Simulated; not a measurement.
# InP (P1): convergence with wavefunction cutoff

Aim: find how far wavefunction cutoff must go before the results for InP settle, at PBE. This setting moves, with any that are tied to it; all else stays.

All numbers are computed with an electronic-structure code; they aren't measurements. Logs are shortened: lines on timing, memory, paths and dates and some standing lists are left out, and cuts for length are marked.

### Step 1. The cell of the first run

The typed cell holds 2 atoms: a = 4.144 Å, b = 4.144 Å, c = 4.144 Å, α = 60.00°, β = 60.00°, γ = 60.00°.

The cell isn't the ideal one: atoms moved at random, drawn with an rms of 0.05 Å.

### Step 2. With wavefunction cutoff 400 eV

Input file input.yaml:

```yaml
crystal:
  lattice:
    - [0.0, 2.9305, 2.9305]
    - [2.9305, 0.0, 2.9305]
    - [2.9305, 2.9305, 0.0]
  atoms:
    - { symbol: In, position: [0.007649, -0.008311, -0.011907] }
    - { symbol: P, position: [0.755472, 0.745867, 0.765181] }
hamiltonian:
  xc: pbe
  pseudopotentials: { kind: paw, level: accurate }
kpoints:
  mp_grid: { grid: [6, 6, 6] }
scf:
  occupations: { method: methfessel_paxton, width: 0.05 }
output:
  forces: true
  stress: true
  eigenvalues: true
basis:
  ecutwfc: "400 eV"
```

Potentials or basis: built-in PAW earlier set.

The run is started by

```sh
$ dft run input.yaml --threads 2 --pin off --max-ram 5632MiB --backend cpu --events-out ev --progress --plain --runs-dir out
```

Log:

```text
Warning: basis.ecutwfc = 400 eV is below the records' recommended 620 eV, and the density's cutoff is lower with it unless basis.ecutrho_ratio is high enough to keep the records' density cutoff: compare with a run at a higher cutoff
Warning: RAYON_NUM_THREADS=2 ignored (pool sized by the plan → 2); use --threads N
Engine: dft, x86_64-unknown-linux-gnu
Pseudopotentials: kind: paw, level: accurate
Pseudopotential: In, paw, valence charge 21, recommended cutoff 620 eV (normal), In.paw#accurate
Pseudopotential: P, paw, valence charge 5, recommended cutoff 510 eV (normal), P.paw#accurate
Functional definition: PBE
  parameter kappa = 0.804
  parameter beta = 0.06672455060314922
  exchange = pbe_x(kappa = kappa, mu = beta*pi^2/3)
  correlation = pbe_c(beta = beta)
Crystal: 2 atoms, lattice volume = 50.333 Å³
Basis set: ecut = 400 eV, 941 PW (Γ), exchange–correlation on 60×60×60 points (8 copies of the dense FFT grid, shifted against one another)
Bands: 17, of which v1, the nominal top of the filled ones, is band 13 counted from 1 (12 counted from 0)
Symmetry: 1 space group operations
Space group: P1 (ITA 1), of the structure as read, at distance tolerance 3.7e-5 Å
k-points: 112 of 216 (time reversal used)
Non-local potential: In, projectors of the file, l = 0: 3, l = 1: 3, l = 2: 3, l = 3: 2
Non-local potential: P, projectors of the file, l = 0: 3, l = 1: 3, l = 2: 2, l = 3: 1
PAW form: soft (Blöchl's): semilocal exchange-correlation on the pseudo side does not see the compensation charge
PAW one-centre angular grid: In, 590 points (default); XC on 64 Gauss nodes
PAW one-centre angular grid: P, 194 points (default); XC on 64 Gauss nodes
Initial density: superposition of atomic densities (chi_scale 0.1, normalization cell, long waves kept (reshape's long-wave potential 0.00 eV rms))
Initial wavefunctions: pseudopotential atomic-orbital guess
Functional: x = pbe(κ = 0.804, μ = 0.2195149727645171), c = pbe(β = 0.06672455060314922)
SCF iter   1: F=—  HF=-9722.744947 eV  |F-HF|=—  |Δ(HF+E_count)|=         —  Δρ=3.31e-2  dr2=8.76e-1  ethr=3.10e-3  ⟨swp⟩=5.0  Hψ=9435  notcnv=0
preconditioner: auto → none  [insulator: Δε(μ)=0.827 eV  Ē_g=14.533 eV  σ=0.050 eV  W_gap=1.00  n_scr=14 (ndim 8)  ℏωp=22.2 eV  f_vac=0.001  D(μ)=-0.00/eV (n_scr^D=0)  ε∞_Penn≈3.3]
SCF iter   2: F=—  HF=-9722.526653 eV  |F-HF|=—  |Δ(HF+E_count)|=   2.18e-1  S|Δr|=    0.00e0  Δρ=1.46e-2  dr2=8.14e-2  ethr=3.10e-3  ⟨swp⟩=2.1  Hψ=3477  notcnv=0
SCF iter   3: F=—  HF=-9722.517657 eV  |F-HF|=—  |Δ(HF+E_count)|=   9.00e-3  S|Δr|=    0.00e0  Δρ=6.22e-3  dr2=1.53e-2  ethr=3.13e-4  ⟨swp⟩=3.0  Hψ=3360  notcnv=0
SCF iter   4: F=—  HF=-9722.517897 eV  |F-HF|=—  |Δ(HF+E_count)|=   2.40e-4  S|Δr|=    0.00e0  Δρ=1.43e-3  dr2=6.17e-4  ethr=5.89e-5  ⟨swp⟩=2.6  Hψ=3297  notcnv=0
SCF iter   5: F=—  HF=-9722.517821 eV  |F-HF|=—  |Δ(HF+E_count)|=   7.58e-5  S|Δr|=    0.00e0  Δρ=2.79e-4  dr2=1.77e-5  ethr=2.37e-6  ⟨swp⟩=2.0  Hψ=3130  notcnv=0
SCF iter   6: F=—  HF=-9722.517858 eV  |F-HF|=—  |Δ(HF+E_count)|=   3.75e-5  S|Δr|=    0.00e0  Δρ=2.11e-5  dr2=2.15e-7  ethr=6.82e-8  ⟨swp⟩=2.0  Hψ=2352  notcnv=0
SCF iter   7: F=-9722.517859 eV  HF=-9722.517859 eV  |F-HF|=1.24e-8  |Δ(HF+E_count)|=   1.71e-7  S|Δr|=    0.00e0  Δρ=7.00e-6  dr2=2.79e-8  ethr=3.85e-10  ⟨swp⟩=5.5  Hψ=8592  notcnv=0
SCF 1 converged in 7 iterations: F = -9722.517859 eV  dr2 = 2.79e-8
SCF converged after 7 iterations
Stability not checked: this state was not tested for a lower state beside it, because cold or Methfessel-Paxton smearing, or corrected tetrahedra, fill the levels in a way that the test cannot read (fill_not_monotonic; see scf.lower_state_search)
Free energy (F): -9722.517859 eV
Harris-Foulkes:  -9722.517859 eV  (|F-HF|=1.24e-8)
Internal energy: -9722.517859 eV  (E = F + TS)
E sigma→0 (E₀):  -9722.517859 eV
Fermi energy:    8.600097 eV
Step filling:    the computed levels leave a gap of 0.5333 eV = 10.7 smearing widths at the electron count; against every level under it full and every level over it empty, smearing changes F+E_penalty+E_count by +5.64e-14 meV and its σ→0 estimate by -7.59e-13 meV
--- Per-component energies (eV) ---
  E_band       = -636.965277
  E_kinetic    = 525.014878
  E_local      = -5946.069994  (includes V_loc(G=0)·N_el)
  E_nonlocal   = 1461.744727
  E_hartree    = 2172.842298
  E_xc         = -741.579823
  E_vxc        = -271.674070  (∫ρ·V_xc dr)
  E_paw        = -4363.880223  (= ΣΔE_a, less E_core_relax)
  E_vpaw       = -751.665138  (= ΣTr[D̂ρ^β], less what the cores' own moments, if any, meet on the grid)
  E_core_relax = -0.000789  (the energy of the cores' relaxation)
  E_aug_tail   = -0.000408  (compensation charges beyond the density's cutoff)
  E_ewald      = -2830.588524
  E_smearing   = 0.000000  (= −TS)
  E_closure    = -0.000000  (closes the sum)
  Σ components = -9722.517859   (vs F -9722.517859, Δ=0.00e0)
--- Forces (eV/Å), atoms counted from 1 ---
  atom   1  In     0.77219973     0.62568283     0.22292530
  atom   2  P     -0.77217454    -0.62566121    -0.22292144
  max |Σ_I F_I| component: 2.52e-5 eV/Å
--- Stress (GPa, compression-positive) ---
        3.581298       0.635973       2.104139
        0.635973       3.699640       2.612405
        2.104139       2.612405       3.911436
  P = ⅓ Tr σ = 3.7308 GPa (37.308 kbar)
--- Band table (eV; the first three rows and the last of 112) ---
  k-point 0: bands = ["-106.8318", "-65.2769", "-65.2696", "-65.2644", "-6.1246", "-6.0769", "-6.0560", "-5.9278", "-5.9271", "-3.3617", "7.9081", "8.1724", "8.3335", "8.8667", "12.1504", "12.2109", "12.4115"]
  k-point 1: bands = ["-106.8315", "-65.2668", "-65.2613", "-65.2560", "-6.1281", "-6.0744", "-6.0641", "-5.9254", "-5.9233", "-3.0567", "6.1407", "7.6488", "7.9129", "9.8722", "12.5345", "12.6050", "12.8428"]
  k-point 2: bands = ["-106.8316", "-65.2676", "-65.2633", "-65.2580", "-6.1710", "-6.0697", "-6.0528", "-5.9196", "-5.9140", "-2.2837", "3.8136", "7.2076", "7.5016", "9.6540", "12.7166", "13.1379", "14.3952"]
  k-point 111: bands = ["-106.8314", "-65.2641", "-65.2568", "-65.2511", "-6.2269", "-6.0218", "-6.0113", "-5.9162", "-5.9121", "-1.5563", "2.1182", "7.0550", "7.3064", "9.8322", "12.8777", "13.2627", "15.3233"]
```

It took 9.2 s on 2 threads of Intel Xeon at 2.50GHz (Skylake/Cascade Lake), shared host; peak memory 0.43 GiB.

What came out:

| Property | Result |
| --- | --- |
| Free energy | -9722.5179 eV |
| Pressure | 3.7 GPa |
| Largest force | 1.019 eV/Å |
| Band gap on the k mesh | 0.53 eV, direct |

### Step 3. With wavefunction cutoff 500 eV

input.yaml: that of step 2 with these lines changed.

```diff
@@ -20,2 +20,2 @@
 basis:
-  ecutwfc: "400 eV"
+  ecutwfc: "500 eV"
```

Potentials or basis: built-in PAW earlier set.

The run is started by

```sh
$ dft run input.yaml --threads 2 --pin off --max-ram 5632MiB --backend cpu --events-out ev --progress --plain --runs-dir out
```

Wall time 12 s (2 threads of Intel Xeon at 2.50GHz (Skylake/Cascade Lake), shared host); peak memory 0.47 GiB.

What came out:

| Quantity | Value |
| --- | --- |
| Free energy | -9722.9150 eV |
| Pressure | 3.7 GPa |
| Largest force | 1.018 eV/Å |
| Band gap on the k mesh | 0.53 eV, direct |

### Step 4. With wavefunction cutoff 600 eV

input.yaml: that of step 3 with these lines changed.

```diff
@@ -20,2 +20,2 @@
 basis:
-  ecutwfc: "500 eV"
+  ecutwfc: "600 eV"
```

The run is started by

```sh
$ dft run input.yaml --threads 2 --pin off --max-ram 5632MiB --backend cpu --events-out ev --progress --plain --runs-dir out
```

Run time: 15 s. Hardware: 2 threads of Intel Xeon at 2.50GHz (Skylake/Cascade Lake), shared host; peak memory 0.51 GiB.

What came out:

- Free energy: -9722.9480 eV
- Pressure: 3.7 GPa
- Largest force: 1.017 eV/Å
- Band gap on the k mesh: 0.53 eV, direct

### Step 5. With wavefunction cutoff 700 eV

input.yaml: that of step 4 with these lines changed.

```diff
@@ -20,2 +20,2 @@
 basis:
-  ecutwfc: "600 eV"
+  ecutwfc: "700 eV"
```

The run is started by

```sh
$ dft run input.yaml --threads 2 --pin off --max-ram 5632MiB --backend cpu --events-out ev --progress --plain --runs-dir out
```

Run time: 18 s. Hardware: 2 threads of Intel Xeon at 2.50GHz (Skylake/Cascade Lake), shared host; peak memory 0.49 GiB.

What came out:

```yaml
Free_energy: -9722.9487 eV
Pressure: 3.7 GPa
Largest_force: 1.017 eV/Å
Band_gap_on_the_k_mesh: 0.53 eV, direct
```

### Step 6. With wavefunction cutoff 850 eV

input.yaml: that of step 5 with these lines changed.

```diff
@@ -20,2 +20,2 @@
 basis:
-  ecutwfc: "700 eV"
+  ecutwfc: "850 eV"
```

Potentials or basis: built-in PAW earlier set.

The run is started by

```sh
$ dft run input.yaml --threads 2 --pin off --max-ram 5632MiB --backend cpu --events-out ev --progress --plain --runs-dir out
```

It took 25 s on 2 threads of Intel Xeon at 2.50GHz (Skylake/Cascade Lake), shared host; peak memory 0.56 GiB.

Results (log left out):

```
Free energy            : -9722.9489 eV
Pressure               : 3.7 GPa
Largest force          : 1.017 eV/Å
Band gap on the k mesh : 0.53 eV, direct
```

### Step 7. With wavefunction cutoff 1000 eV

input.yaml: that of step 6 with these lines changed.

```diff
@@ -20,2 +20,2 @@
 basis:
-  ecutwfc: "850 eV"
+  ecutwfc: "1000 eV"
```

The run is started by

```sh
$ dft run input.yaml --threads 2 --pin off --max-ram 5632MiB --backend cpu --events-out ev --progress --plain --runs-dir out
```

Run time: 28 s. Hardware: 2 threads of Intel Xeon at 2.50GHz (Skylake/Cascade Lake), shared host; peak memory 0.64 GiB.

It converged, with:

* Free energy: -9722.9490 eV
* Pressure: 3.7 GPa
* Largest force: 1.017 eV/Å
* Band gap on the k mesh: 0.53 eV, direct

### Step 8. With wavefunction cutoff 1200 eV

input.yaml: that of step 7 with these lines changed.

```diff
@@ -20,2 +20,2 @@
 basis:
-  ecutwfc: "1000 eV"
+  ecutwfc: "1200 eV"
```

The run is started by

```sh
$ dft run input.yaml --threads 2 --pin off --max-ram 5632MiB --backend cpu --events-out ev --progress --plain --runs-dir out
```

It took 36 s on 2 threads of Intel Xeon at 2.50GHz (Skylake/Cascade Lake), shared host; peak memory 0.75 GiB.

The run converged. Its results:

```
Free energy            : -9722.9490 eV
Pressure               : 3.7 GPa
Largest force          : 1.017 eV/Å
Band gap on the k mesh : 0.53 eV, direct
```

### Step 9. With wavefunction cutoff 1400 eV

input.yaml: that of step 8 with these lines changed.

```diff
@@ -20,2 +20,2 @@
 basis:
-  ecutwfc: "1200 eV"
+  ecutwfc: "1400 eV"
```

Potentials or basis: built-in PAW earlier set.

The run is started by

```sh
$ dft run input.yaml --threads 2 --pin off --max-ram 5632MiB --backend cpu --events-out ev --progress --plain --runs-dir out
```

It took 45 s on 2 threads of Intel Xeon at 2.50GHz (Skylake/Cascade Lake), shared host; peak memory 0.88 GiB.

The run converged. Its results:

```
Free energy            : -9722.9491 eV
Pressure               : 3.7 GPa
Largest force          : 1.017 eV/Å
Band gap on the k mesh : 0.53 eV, direct
```

### Step 10. With wavefunction cutoff 1700 eV

input.yaml: that of step 9 with these lines changed.

```diff
@@ -20,2 +20,2 @@
 basis:
-  ecutwfc: "1400 eV"
+  ecutwfc: "1700 eV"
```

The run is started by

```sh
$ dft run input.yaml --threads 2 --pin off --max-ram 5632MiB --backend cpu --events-out ev --progress --plain --runs-dir out
```

It took 62 s on 2 threads of Intel Xeon at 2.50GHz (Skylake/Cascade Lake), shared host; peak memory 1.1 GiB.

Results (log left out):

* Free energy: -9722.9491 eV
* Pressure: 3.7 GPa
* Largest force: 1.017 eV/Å
* Band gap on the k mesh: 0.53 eV, direct

### Step 11. Summary

```csv
wavefunction cutoff,"energy less the tightest run, at zero smearing (meV/atom)",SCF cycles,CPU time (s),peak memory (GiB)
400 eV,215.64,7,17,0.43
500 eV,17.09,7,22,0.47
600 eV,0.57,7,29,0.51
700 eV,0.21,7,34,0.49
850 eV,0.12,7,48,0.56
1000 eV,0.08,7,54,0.64
1200 eV,0.05,7,69,0.75
1400 eV,0.02,7,87,0.88
1700 eV,0.00,7,120,1.1
```

Against the tightest run, the energy stays within 1 meV/atom from 600 eV on. The tightest run that finished is the yardstick and may itself not be fully converged.

Caveats: spin-orbit coupling is left out, which moves the levels of the heavy elements.
